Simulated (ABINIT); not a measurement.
Crystal: AlAs.

```
As Al
1.0
     0.00000    2.83040    2.83040
     2.83040    0.00000    2.83040
     2.83040    2.83040    0.00000
As Al
1 1
Direct
  0.75000 0.75000 0.75000
  0.00000 0.00000 0.00000
```

Base run:

| Quantity | Value |
| --- | --- |
| Program | ABINIT 10.8.3 (patched build) |
| Functional | HSE06 |
| Potentials or basis | SG15 NC PBE v1.2 |
| Cutoff | 816 eV |
| k mesh | 6 × 6 × 6 |
| Occupations | fermi-dirac, width 0.05 eV |
| Spin | no spin polarisation |

Its results: band gap on the k mesh 1.88 eV, indirect (least direct gap 2.57 eV).

Task: After a change of settings the same cell gave: band gap on the k mesh 1.60 eV, indirect (least direct gap 2.23 eV). Which change was it?
A. share of exact exchange from 0.15 to 0.05
B. share of exact exchange from 0.15 to 0.35
C. share of exact exchange from 0.15 to 0.5
D. share of exact exchange from 0.15 to 0.25

Result: A.

Caveats: exact exchange is summed on a coarse mesh, which widens gaps by tenths of an eV; Libxc's HSE differs a little from that of other programs.

Time and hardware: 5 timed runs behind this (HSE06 single point; inputs of 2 atoms) took 5.7 to 11 min of wall time each (median 8.8 min), on 4 MPI ranks of Arm Neoverse V1. Launch command: `mpirun --bind-to none -np 4 abinit run.abi > log 2>&1`. The hosts were shared, so the times are rough.
